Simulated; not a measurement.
Runs of the program on KMnF3. Symmetry: Pm-3m, No. 221, cubic system. The conventional cell has a = 4.189 Å, b = 4.189 Å, c = 4.189 Å, α = 90.00°, β = 90.00°, γ = 90.00°. Around Mn (site symmetry m-3m) lie 6 F at 2.09 Å. Around K (site symmetry m-3m) lie 12 F at 2.96 Å. F (site symmetry 4/mmm) has 2 Mn at 2.09 Å as nearest neighbours.

```csv
task,level,cutoff (eV),basis error allowed,gap on the mesh (eV),pressure (GPa),moment (μB)
band structure,LDA,348,0.002 eV/atom,0.88,-4.6,5.00
band structure,r2SCAN,349,0.002 eV/atom,2.03,(a),5.00
single point,PBEsol,377,0.001 eV/atom,1.06,-0.4,5.00
band structure,PBEsol,348,0.002 eV/atom,1.06,-0.4,5.00
```

Alike in all rows: potentials or basis all-electron LAPW, scalar-relativistic; spin collinear, ferromagnetic start; cell as given; k mesh 6 × 6 × 6; smearing fermi-dirac 0.05 eV.

**Question.** Estimate the missing entries.

**Answer.** (a) -0.3.

Caveats: a cell with one magnetic atom can't hold antiferromagnetic order, which such compounds often take.

A k mesh can miss the band edges.

Not every run made on this cell is shown here.

Wall times with 5 atoms in the input: LDA band structure, 24 s; PBEsol band structure, 25 s; PBEsol single point, 30 s; r2SCAN band structure, 34 s. They ran on 4 threads of Arm Neoverse V1 or Intel Xeon at 2.5 GHz (Skylake/Cascade Lake). This isn't a like-for-like benchmark. The hosts were shared with other jobs. The program was a development build.
